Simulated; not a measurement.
Relaxing Zr8SeO14

Method: DFT PBE, scalar-relativistic, plane waves, PAW. Settings: 420 eV cutoff, 2×2×2 k-mesh, Gaussian smearing of 0.02 eV, no spin polarisation.

What was changed: Se on a O site beside a O vacancy, charge +0, atoms relaxed.

In a supercell of 23 atoms the defect feels its periodic images.

Spin polarisation was left out.

Command:

```bash
dft run input.yaml --threads 4 --pin off --max-ram 10240MiB --backend cpu --events-out ev --progress --plain --runs-dir out
```

Input:

```yaml
crystal:
  lattice:
    - [0.0, -7.2420010012, 0.0]
    - [7.2420010012, 0.0, 0.0]
    - [-3.6210005006, 3.6210005006, 5.2824378385]
  atoms:
    - { symbol: Zr, position: [0.0, 0.0, 0.0] }
    - { symbol: Zr, position: [0.5, 0.0, 0.0] }
    - { symbol: Zr, position: [0.0, 0.5, 0.0] }
    - { symbol: Zr, position: [0.5, 0.5, 0.0] }
    - { symbol: Zr, position: [0.5, 0.5, 0.5] }
    - { symbol: Zr, position: [1.0, 0.5, 0.5] }
    - { symbol: Zr, position: [0.5, 0.0, 0.5] }
    - { symbol: Zr, position: [1.0, 0.0, 0.5] }
    - { symbol: Se, position: [0.4035946904, 0.6535946904, 0.3071893808] }
    - { symbol: O, position: [0.9035946904, 0.6535946904, 0.3071893808] }
    - { symbol: O, position: [0.4035946904, 0.1535946904, 0.3071893808] }
    - { symbol: O, position: [0.9035946904, 0.1535946904, 0.3071893808] }
    - { symbol: O, position: [0.6535946904, 0.9035946904, 0.8071893808] }
    - { symbol: O, position: [0.1535946904, 0.9035946904, 0.8071893808] }
    - { symbol: O, position: [0.6535946904, 0.4035946904, 0.8071893808] }
    - { symbol: O, position: [0.1535946904, 0.4035946904, 0.8071893808] }
    - { symbol: O, position: [0.3464053096, 0.5964053096, 0.6928106192] }
    - { symbol: O, position: [0.8464053096, 0.5964053096, 0.6928106192] }
    - { symbol: O, position: [0.3464053096, 0.0964053096, 0.6928106192] }
    - { symbol: O, position: [0.8464053096, 0.0964053096, 0.6928106192] }
    - { symbol: O, position: [0.0964053096, 0.3464053096, 0.1928106192] }
    - { symbol: O, position: [0.5964053096, 0.8464053096, 0.1928106192] }
    - { symbol: O, position: [0.0964053096, 0.8464053096, 0.1928106192] }
basis:
  ecutwfc: 420
  xc_grid: 2
kpoints:
  mp_grid: { grid: [2, 2, 2], shift: [0.0, 0.0, 0.0] }
hamiltonian:
  xc: pbe
scf:
  occupations: { method: gaussian, width: 0.02 }
output:
  forces: true
  stress: false
  eigenvalues: true
  write_density: true
  write_potential: true
  elf: true
  volumetric_format: npy
relax:
  adjacent_minimum: "off"
  f_tol: 0.02
  max_steps: 60
```

F is the free energy.

At step 15 the energy rises: a step can overshoot before the optimiser corrects it.

Steps:

```tsv
step	F − F(1) (eV)	largest force component (eV/Å)
1	0.0000	11.777
2	-3.5644	1.822
3	-4.2027	0.753
4	-4.4308	0.681
5	-4.6558	0.362
6	-4.7246	0.665
7	-4.9254	0.281
8	-5.0235	0.252
9	-5.0657	0.243
10	-5.1670	0.441
11	-5.3825	0.437
12	-5.6226	0.831
13	-5.9235	0.342
14	-5.9686	0.112
15	-5.9210	0.425
16	-5.9763	0.119
17	-5.9787	0.041
18	-5.9789	0.012
```

Relaxed structure:

```yaml
crystal:
  lattice:
    - [0.00000, -7.24200, 0.00000]
    - [7.24200, 0.00000, 0.00000]
    - [-3.62100, 3.62100, 5.28244]
  atoms:
    - { symbol: Zr, position: [0.99549, 0.97922, 0.03987] }
    - { symbol: Zr, position: [0.45424, 0.99030, 0.97075] }
    - { symbol: Zr, position: [0.96132, 0.46582, 0.97708] }
    - { symbol: Zr, position: [0.45757, 0.51528, 0.93429] }
    - { symbol: Zr, position: [0.45945, 0.41464, 0.45342] }
    - { symbol: Zr, position: [0.95548, 0.50514, 0.52437] }
    - { symbol: Zr, position: [0.47607, 0.02352, 0.54938] }
    - { symbol: Zr, position: [0.96563, 0.94780, 0.47240] }
    - { symbol: Se, position: [0.58877, 0.68299, 0.38481] }
    - { symbol: O, position: [0.88893, 0.56840, 0.25053] }
    - { symbol: O, position: [0.38076, 0.06816, 0.24959] }
    - { symbol: O, position: [0.02429, 0.19517, 0.38349] }
    - { symbol: O, position: [0.68444, 0.03065, 0.88280] }
    - { symbol: O, position: [0.09356, 0.87441, 0.76388] }
    - { symbol: O, position: [0.59835, 0.36314, 0.74683] }
    - { symbol: O, position: [0.16172, 0.51984, 0.86812] }
    - { symbol: O, position: [0.33450, 0.61738, 0.67340] }
    - { symbol: O, position: [0.82170, 0.62625, 0.76269] }
    - { symbol: O, position: [0.32683, 0.14045, 0.76053] }
    - { symbol: O, position: [0.82666, 0.14847, 0.63942] }
    - { symbol: O, position: [0.14612, 0.30604, 0.13539] }
    - { symbol: O, position: [0.67096, 0.83855, 0.12395] }
    - { symbol: O, position: [0.13074, 0.83197, 0.26017] }
```

The run converged. The run took 7.6 min on 4 threads of AMD EPYC (Zen 3), with other jobs on the host, peak memory 1.2 GiB.